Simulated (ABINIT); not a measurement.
# InTe (P1) in ABINIT: convergence with cutoff

Aim: find how far cutoff must go before the results for InTe settle, at LDA. This setting moves, with any that are tied to it; all else stays.

Everything below comes from runs of ABINIT 10.8.3 (patched build). Logs are shortened: lines on timing, memory, paths and dates and some standing lists are left out, and cuts for length are marked. The log counts tension as positive stress, the text compression.

## (1) The cell of the first run

The typed cell holds 2 atoms: a = 3.882 Å, b = 3.882 Å, c = 3.882 Å, α = 90.00°, β = 90.00°, γ = 90.00°.

The cell comes from a database or a generator and needn't be the stable form of this composition.

The cell isn't the ideal one: atoms moved at random, drawn with an rms of 0.05 Å.

## (2) With cutoff 6 Ha

The input, run.abi:

```
pp_dirpath "./"
pseudos "Te.LDA_PW-JTH.xml, In.LDA_PW-JTH_sp.xml"

acell 3.882356 3.882356 3.882356 Angstrom
rprim
     1.0000000000     0.0000000000     0.0000000000
     0.0000000000     1.0000000000     0.0000000000
     0.0000000000     0.0000000000     1.0000000000
ntypat 2
znucl 52 49
natom 2
typat 1 2
xred
     0.5025930000     0.5042600000     0.4980640000
     0.0013590000     0.0099140000     0.0075650000
chkprim 0
chksymtnons 0
tolsym 1.0e-6

ecut 6.0
pawecutdg 46.0

kptopt 1
ngkpt 7 7 7
nshiftk 1
shiftk 0.0 0.0 0.0

ixc 7

nband 9
occopt 7
tsmear 0.00367493

nstep 100
tolvrs 1.0e-9

iomode 3
prtwf 0
prtden 0
prteig 0
prtebands 0
enunit 1
```

Potentials or basis: JTH PAW LDA v2.0 sp.

Started as:

```console
> abinit run.abi > log 2>&1
```

run.abo:

```text
.Version 10.8.3 of ABINIT
 Symmetries : space group P1 (#  1); Bravais aP (primitive triclinic)
================================================================================
 Values of the parameters that define the memory need of the present run
     intxc =       0    ionmov =       0      iscf =      17    lmnmax =      13
     lnmax =       5     mgfft =      18  mpssoang =       3    mqgrid =    3001
     natom =       2  nloc_mem =       2    nspden =       1   nspinor =       1
    nsppol =       1      nsym =       1    n1xccc =       1    ntypat =       2
    occopt =       7   xclevel =       1
       mpw =         289          nfft =        5832          nkpt =         172
 PAW method is used; the additional fine FFT grid is defined by:
   mgfftf=        48    nfftf =    110592
================================================================================
================================================================================

--------------------------------------------------------------------------------
------------- Echo of variables that govern the present computation ------------
--------------------------------------------------------------------------------
 -outvars: echo values of preprocessed input variables --------
            acell      7.3365895633E+00  7.3365895633E+00  7.3365895633E+00 Bohr
              amu      1.27600000E+02  1.14820000E+02
          chkprim           0
      chksymtnons           0
             ecut      6.00000000E+00 Hartree
           enunit           1
                       outvar_i_n : Printing only first  50 k-points.
              ixc           7
                       outvar_i_n : Printing only first  50 k-points.
         kptrlatt        7    0    0      0    7    0      0    0    7
          kptrlen      5.13561269E+01
            natom           2
            nband           9
            ngfft          18      18      18
          ngfftdg          48      48      48
             nkpt         172
            nstep         100
             nsym           1
           ntypat           2
[... 177 lines left out ...]

--- !EnergyTerms
iteration_state     : {dtset: 1, }
comment             : Components of total free energy in Hartree
kinetic             :  3.15789882995470E+00
hartree             :  5.90679045868838E-01
xc                  : -7.90546392555883E+00
Ewald energy        : -1.06683595213995E+01
psp_core            :  3.10138901259604E+00
local_psp           : -3.32315350167379E-01
PAW spherical_terms :  1.48890041809180E+00
internal            : -1.05672714906143E+01
'-kT*entropy'       : -4.92109407757775E-04
total_energy        : -1.05677636000221E+01
total_energy_eV     : -2.87563497076419E+02
...

--- !EnergyTermsDC
iteration_state     : {dtset: 1, }
comment             : '"Double-counting" decomposition of free energy'
band_energy         : -2.89917704281000E+00
Ewald energy        : -1.06683595213995E+01
psp_core            :  3.10138901259604E+00
xc_dc               : -4.02413695356622E+00
PAW spherical_terms :  3.92302020647871E+00
internal            : -1.05672642987009E+01
'-kT*entropy'       : -4.92109407757775E-04
total_energy_dc     : -1.05677564081087E+01
total_energy_dc_eV  : -2.87563301374487E+02
...

--- !EnergyTermsWithPAWCore
iteration_state     : {dtset: 1, }
comment             : 'Components of total free energy, including PAW core contributions'
Total energy        : -1.26655559369997E+04
Total energy DC     : -1.26655559298078E+04
Total energy (eV)   : -3.44647334621778E+05
Total energy DC (eV): -3.44647334426076E+05
...

 Cartesian components of stress tensor (hartree/bohr^3)
  sigma(1 1)=  1.37106957E-04  sigma(3 2)= -4.90921108E-07
  sigma(2 2)=  1.37150139E-04  sigma(3 1)=  9.50148924E-08
  sigma(3 3)=  1.37120252E-04  sigma(2 1)=  7.92292081E-08

-Cartesian components of stress tensor (GPa)         [Pressure= -4.0344E+00 GPa]
- sigma(1 1)=  4.03382595E+00  sigma(3 2)= -1.44433977E-02
- sigma(2 2)=  4.03509641E+00  sigma(3 1)=  2.79543465E-03
- sigma(3 3)=  4.03421710E+00  sigma(2 1)=  2.33100378E-03

== END DATASET(S) ==============================================================
================================================================================

 -outvars: echo values of variables after computation  --------
            acell      7.3365895633E+00  7.3365895633E+00  7.3365895633E+00 Bohr
           etotal     -1.0567756408E+01
            fcart      1.7218757455E-05 -1.0141119178E-04 -1.6075968207E-04
                      -1.7218757455E-05  1.0141119178E-04  1.6075968207E-04
           strten      1.3710695715E-04  1.3715013929E-04  1.3712025225E-04
                      -4.9092110841E-07  9.5014892354E-08  7.9229208100E-08
           xangst      1.9512449491E+00  1.9577168366E+00  1.9336617588E+00
                       5.2761218040E-03  3.8489677384E-02  2.9370023140E-02
             xred      5.0259300000E-01  5.0426000000E-01  4.9806400000E-01
                       1.3590000000E-03  9.9140000000E-03  7.5650000000E-03
 Calculation completed.
```

Run time: 8.6 s. Hardware: 1 thread of Arm Neoverse V2, shared host; peak memory 0.1 GiB.

What came out:

| Item | Value |
| --- | --- |
| Free energy | -287.5633 eV |
| Largest force | 0.010 eV/Å |
| Band gap on the k mesh | none (metal or under the smearing width) |
| Valence electrons inside the program's atomic spheres | Te 3.09; In 1.83 |

## (3) With cutoff 7.5 Ha

Changes to run.abi since step 2:

```diff
@@ -19,3 +19,3 @@
 
-ecut 6.0
+ecut 7.5
 pawecutdg 46.0
```

Potentials or basis: JTH PAW LDA v2.0 sp.

Started as:

```console
> abinit run.abi > log 2>&1
```

It took 11 s on 1 thread of Arm Neoverse V2, shared host; peak memory 0.11 GiB.

The run converged. Its results:

- Free energy: -287.5856 eV
- Largest force: 0.011 eV/Å
- Band gap on the k mesh: none (metal or under the smearing width)
- Valence electrons inside the program's atomic spheres: Te 3.09; In 1.83

## (4) With cutoff 9 Ha

Changes to run.abi since step 3:

```diff
@@ -19,3 +19,3 @@
 
-ecut 7.5
+ecut 9.0
 pawecutdg 46.0
```

Started as:

```console
> abinit run.abi > log 2>&1
```

It took 12 s on 1 thread of Arm Neoverse V2, shared host; peak memory 0.12 GiB.

It converged, with:

- Free energy: -287.5900 eV
- Largest force: 0.011 eV/Å
- Band gap on the k mesh: none (metal or under the smearing width)
- Valence electrons inside the program's atomic spheres: Te 3.09; In 1.83

## (5) With cutoff 10.5 Ha

Changes to run.abi since step 4:

```diff
@@ -19,3 +19,3 @@
 
-ecut 9.0
+ecut 10.5
 pawecutdg 46.0
```

Started as:

```console
> abinit run.abi > log 2>&1
```

It took 19 s on 1 thread of Arm Neoverse V2, shared host; peak memory 0.13 GiB.

It converged, with:

| Property | Result |
| --- | --- |
| Free energy | -287.5920 eV |
| Pressure | -3.8 GPa |
| Largest force | 0.011 eV/Å |
| Band gap on the k mesh | none (metal or under the smearing width) |
| Valence electrons inside the program's atomic spheres | Te 3.09; In 1.83 |

## (6) With cutoff 13 Ha

Changes to run.abi since step 5:

```diff
@@ -19,3 +19,3 @@
 
-ecut 10.5
+ecut 13.0
 pawecutdg 46.0
```

Potentials or basis: JTH PAW LDA v2.0 sp.

Started as:

```console
> abinit run.abi > log 2>&1
```

It took 20 s on 1 thread of Arm Neoverse V2, shared host; peak memory 0.15 GiB.

It converged, with:

```yaml
Free_energy: -287.5946 eV
Pressure: -3.8 GPa
Largest_force: 0.011 eV/Å
Band_gap_on_the_k_mesh: none (metal or under the smearing width)
Valence_electrons_inside_the_program's_atomic_spheres: Te 3.09; In 1.83
```

## (7) With cutoff 15 Ha

Changes to run.abi since step 6:

```diff
@@ -19,3 +19,3 @@
 
-ecut 13.0
+ecut 15.0
 pawecutdg 46.0
```

Started as:

```console
> abinit run.abi > log 2>&1
```

It took 26 s on 1 thread of Arm Neoverse V2, shared host; peak memory 0.16 GiB.

The run converged. Its results:

```yaml
Free_energy: -287.5957 eV
Pressure: -3.8 GPa
Largest_force: 0.011 eV/Å
Band_gap_on_the_k_mesh: none (metal or under the smearing width)
Valence_electrons_inside_the_program's_atomic_spheres: Te 3.09; In 1.83
```

## (8) With cutoff 17 Ha

Changes to run.abi since step 7:

```diff
@@ -19,3 +19,3 @@
 
-ecut 15.0
+ecut 17.0
 pawecutdg 46.0
```

Started as:

```console
> abinit run.abi > log 2>&1
```

It took 37 s on 1 thread of Arm Neoverse V2, shared host; peak memory 0.18 GiB.

Results (log left out):

* Free energy: -287.5962 eV
* Pressure: -3.8 GPa
* Largest force: 0.011 eV/Å
* Band gap on the k mesh: none (metal or under the smearing width)
* Valence electrons inside the program's atomic spheres: Te 3.09; In 1.83

## (9) With cutoff 20 Ha

Changes to run.abi since step 8:

```diff
@@ -19,3 +19,3 @@
 
-ecut 17.0
+ecut 20.0
 pawecutdg 46.0
```

Potentials or basis: JTH PAW LDA v2.0 sp.

Started as:

```console
> abinit run.abi > log 2>&1
```

Run time: 38 s. Hardware: 1 thread of Arm Neoverse V2, shared host; peak memory 0.21 GiB.

It converged, with:

```
Free energy                                           : -287.5964 eV
Pressure                                              : -3.8 GPa
Largest force                                         : 0.011 eV/Å
Band gap on the k mesh                                : none (metal or under the smearing width)
Valence electrons inside the program's atomic spheres : Te 3.09; In 1.83
```

## (10) With cutoff 24 Ha

Changes to run.abi since step 9:

```diff
@@ -19,3 +19,3 @@
 
-ecut 20.0
+ecut 24.0
 pawecutdg 46.0
```

Started as:

```console
> abinit run.abi > log 2>&1
```

Wall time 59 s (1 thread of Arm Neoverse V2, shared host); peak memory 0.25 GiB.

The run converged. Its results:

* Free energy: -287.5966 eV
* Pressure: -3.8 GPa
* Largest force: 0.011 eV/Å
* Band gap on the k mesh: none (metal or under the smearing width)
* Valence electrons inside the program's atomic spheres: Te 3.09; In 1.83

## (11) Result

```
 cutoff  energy less the tightest run, at zero smearing (meV/atom)  SCF cycles  CPU time (s)  peak memory (GiB)
   6 Ha                                                      16.64           9           8.5                0.1
 7.5 Ha                                                       5.48           9            11               0.11
   9 Ha                                                       3.30           9            12               0.12
10.5 Ha                                                       2.29           9            18               0.13
  13 Ha                                                       1.00           8            20               0.15
  15 Ha                                                       0.46           8            26               0.16
  17 Ha                                                       0.22           9            37               0.18
  20 Ha                                                       0.07           8            38               0.21
  24 Ha                                                       0.00           8            59               0.25
```

Against the tightest run, the energy stays within 1 meV/atom from 15 Ha on. The tightest run that finished is the yardstick and may itself not be fully converged.

Caveats: this set keeps more shells in the core, which shifts pressures and gaps.
